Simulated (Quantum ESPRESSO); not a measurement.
# HgS under changes of volume

One of the cells (21.736 Å³/atom); the others are scaled copies at fixed shape and fractional positions:

```
Hg S
1.0
     0.00000    2.79076    2.79076
     2.79076    0.00000    2.79076
     2.79076    2.79076    0.00000
Hg S
1 1
Direct
  0.00000 0.00000 0.00000
  0.50000 0.50000 0.50000
```

Measurements of this composition are mostly on another form, of space group No. 152.

* Program: Quantum ESPRESSO 7.5
* Functional: LDA
* Potentials or basis: PseudoDojo 0.4.1 SR LDA standard
* Cutoff: 816 eV
* Density cutoff: 3265 eV
* k mesh: 8 × 8 × 8
* Occupations: fermi-dirac, width 0.05 eV
* Spin: no spin polarisation

| volume (Å³/atom) | energy over the lowest point (meV/atom) | pressure (GPa) |
| --- | --- | --- |
| 20.431 | 0.00 | -3.5 |
| 20.866 | 11.19 | -5.0 |
| 21.301 | 26.12 | -6.3 |
| 21.736 | ? | ? |
| 22.170 | 65.41 | -8.4 |
| 22.605 | 88.95 | -9.2 |
| 23.040 | 114.63 | -9.9 |

Problem. What does the run at 21.736 Å³/atom give?

Solution. Energy over the lowest point 44.33 meV/atom; pressure -7.4 GPa.

Worked out: A Birch-Murnaghan fit of order 3 (a polynomial in V^(-2/3)) to the other rows has no minimum within the range. It gives 44.37 meV/atom at 21.736 Å³/atom, against the run's 44.33, and -dE/dV = -7.3 GPa, against -7.4.

Energies are extrapolated to zero smearing.

Timing: 7 timed runs behind this (LDA single point; inputs of 2 atoms) took 23 to 25 s of wall time each (median 24 s), on one thread of Arm Neoverse V1. Launch command: `OMP_NUM_THREADS=1 pw.x -in pw.in > pw.out`. The hosts were shared with other jobs, which can slow a run.
